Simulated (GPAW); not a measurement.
The system is NbIr.

```
Ir Nb
1.0
     2.85035    0.00000    0.00000
     0.00000    2.85035    0.00000
     0.00000    0.00000    3.86100
Ir Nb
1 1
Direct
  0.00000 0.00000 0.00000
  0.50000 0.50000 0.50000
```

Program: GPAW 26.7.0. Alike in all runs: task single point; no spin polarisation; cell as given; k mesh 9 × 9 × 7; cutoff (eV) 600; smearing fermi-dirac 0.05 eV.

**Question.** Order these runs on this cell by their pressure, lowest first.
A. level RPBE; potentials or basis the program's PAW data sets (release 1.2.1) made for this functional, pw
B. level r2SCAN; potentials or basis GPAW PAW data sets (gpaw-data 1.2.1), pw
C. level PW91; potentials or basis PAW data sets generated in the run's folder for this functional, pw
D. level SCAN; potentials or basis GPAW PAW data sets (gpaw-data 1.2.1), pw
E. level BLYP; potentials or basis PAW data sets generated in the run's folder for this functional, pw; eigensolver davidson

**Answer.** D (-3.5 GPa), B (2.9 GPa), C (5.3 GPa), A (8.9 GPa), E (15.6 GPa).

Caveats: the PAW data sets were made with another functional, which shifts forces and pressure a little (some runs).

Runs at the PBE level aren't shown here.

Wall-clock times with 2 atoms in the input: RPBE single point, 43 s; BLYP single point, 44 s; PW91 single point, 49 s; r2SCAN single point, 2.4 min; SCAN single point, 2.6 min. They ran on one thread of Arm Neoverse V1. Each time covers all that its run computed. The hosts were shared, so the times are rough.
